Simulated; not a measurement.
## Relaxation of Si₁₆Ge₁₆B

These are results of DFT PBE, scalar-relativistic, plane waves, PAW, not measurements. Run with 420 eV cutoff, 2×2×2 k-mesh, shifted by half a step, Gaussian smearing of 0.01 eV, collinear spin.

What was changed: B interstitial, charge +0, atoms relaxed at the host's cell.

In a supercell of 33 atoms the defect feels its periodic images, and the cell reads as a metal on the mesh, so a level in the gap can't be told from a carrier in the bands.

Command:

```bash
dft run input.yaml --threads 4 --pin off --max-ram 6144MiB --backend cpu --events-out ev --progress --plain --runs-dir out
```

Input:

```yaml
crystal:
  lattice:
    - [-5.5982405361, 5.5982405361, 5.5982405361]
    - [5.5982405361, -5.5982405361, 5.5982405361]
    - [5.5982405361, 5.5982405361, -5.5982405361]
  atoms:
    - { symbol: Si, position: [0.5, 0.0, 0.5] }
    - { symbol: Si, position: [0.5, 0.25, 0.25], spin: 0.091 }
    - { symbol: Si, position: [0.5, 0.5, 0.0] }
    - { symbol: Si, position: [0.75, 0.75, 0.5] }
    - { symbol: Si, position: [0.5, 0.75, 0.75] }
    - { symbol: Si, position: [0.75, 0.0, 0.25] }
    - { symbol: Si, position: [0.75, 0.25, 0.0] }
    - { symbol: Si, position: [0.0, 0.5, 0.5] }
    - { symbol: Si, position: [0.75, 0.5, 0.75] }
    - { symbol: Si, position: [0.0, 0.75, 0.25] }
    - { symbol: Si, position: [0.0, 0.0, 0.0], spin: 0.091 }
    - { symbol: Si, position: [0.25, 0.25, 0.5], spin: 0.091 }
    - { symbol: Si, position: [0.0, 0.25, 0.75] }
    - { symbol: Si, position: [0.25, 0.5, 0.25], spin: 0.091 }
    - { symbol: Si, position: [0.25, 0.75, 0.0] }
    - { symbol: Si, position: [0.25, 0.0, 0.75] }
    - { symbol: Ge, position: [0.75, 0.0, 0.5] }
    - { symbol: Ge, position: [0.75, 0.25, 0.25] }
    - { symbol: Ge, position: [0.75, 0.5, 0.0] }
    - { symbol: Ge, position: [0.0, 0.75, 0.5] }
    - { symbol: Ge, position: [0.75, 0.75, 0.75] }
    - { symbol: Ge, position: [0.0, 0.0, 0.25], spin: 0.091 }
    - { symbol: Ge, position: [0.0, 0.25, 0.0], spin: 0.091 }
    - { symbol: Ge, position: [0.25, 0.5, 0.5], spin: 0.091 }
    - { symbol: Ge, position: [0.0, 0.5, 0.75] }
    - { symbol: Ge, position: [0.25, 0.75, 0.25] }
    - { symbol: Ge, position: [0.25, 0.0, 0.0], spin: 0.091 }
    - { symbol: Ge, position: [0.5, 0.25, 0.5], spin: 0.091 }
    - { symbol: Ge, position: [0.25, 0.25, 0.75] }
    - { symbol: Ge, position: [0.5, 0.5, 0.25], spin: 0.091 }
    - { symbol: Ge, position: [0.5, 0.75, 0.0] }
    - { symbol: Ge, position: [0.5, 0.0, 0.75] }
    - { symbol: B, position: [0.25, 0.25, 0.25], spin: 0.091 }
  host:
    lattice:
      - [0.0, 2.7991202681, 2.7991202681]
      - [2.7991202681, 0.0, 2.7991202681]
      - [2.7991202681, 2.7991202681, 0.0]
    atoms:
      - { symbol: Si, position: [0.0, 0.0, 0.0] }
      - { symbol: Ge, position: [0.75, 0.75, 0.75] }
basis:
  ecutwfc: 420
  xc_grid: 2
kpoints:
  mp_grid: { grid: [2, 2, 2], shift: [0.5, 0.5, 0.5] }
hamiltonian:
  xc: pbe
scf:
  occupations: { method: gaussian, width: 0.01 }
output:
  forces: true
  stress: false
  eigenvalues: true
  populations: true
  charged_corrections:
    defect_position: [0.25, 0.25, 0.25]
    epsilon: [[15.1563, 0.0, 0.0], [0.0, 15.1563, 0.0], [0.0, 0.0, 15.1563]]
magnetization:
  spin_polarized: true
relax:
  adjacent_minimum: "off"
  f_tol: 0.025
  max_steps: 45
```

F is the free energy.

Steps:

```csv
step,F − F(1) (eV),largest force component (eV/Å)
1,0.0000,0.366
2,-0.1527,0.200
3,-0.2043,0.037
4,-0.2058,0.019
```

Relaxed structure:

```
CELL_PARAMETERS angstrom
-5.59824 5.59824 5.59824
5.59824 -5.59824 5.59824
5.59824 5.59824 -5.59824
ATOMIC_POSITIONS crystal
Si 0.49970 0.99583 0.49970
Si 0.48707 0.25000 0.25000
Si 0.49970 0.49970 0.99583
Si 0.75386 0.75386 0.50417
Si 0.50417 0.75386 0.75386
Si 0.74614 0.00030 0.25000
Si 0.74614 0.25000 0.00030
Si 0.99583 0.49970 0.49970
Si 0.75386 0.50417 0.75386
Si 0.00030 0.74614 0.25000
Si 0.01293 0.01293 0.01293
Si 0.25000 0.25000 0.48707
Si 0.00030 0.25000 0.74614
Si 0.25000 0.48707 0.25000
Si 0.25000 0.74614 0.00030
Si 0.25000 0.00030 0.74614
Ge 0.75000 0.00000 0.50000
Ge 0.74467 0.25000 0.25000
Ge 0.75000 0.50000 0.00000
Ge 0.00000 0.75000 0.50000
Ge 0.75533 0.75533 0.75533
Ge 0.99330 0.99330 0.25000
Ge 0.99330 0.25000 0.99330
Ge 0.25000 0.50670 0.50670
Ge 0.00000 0.50000 0.75000
Ge 0.25000 0.74467 0.25000
Ge 0.25000 0.99330 0.99330
Ge 0.50670 0.25000 0.50670
Ge 0.25000 0.25000 0.74467
Ge 0.50670 0.50670 0.25000
Ge 0.50000 0.75000 0.00000
Ge 0.50000 0.00000 0.75000
B 0.25000 0.25000 0.25000
```

The run converged. The run took roughly 8 core-minutes.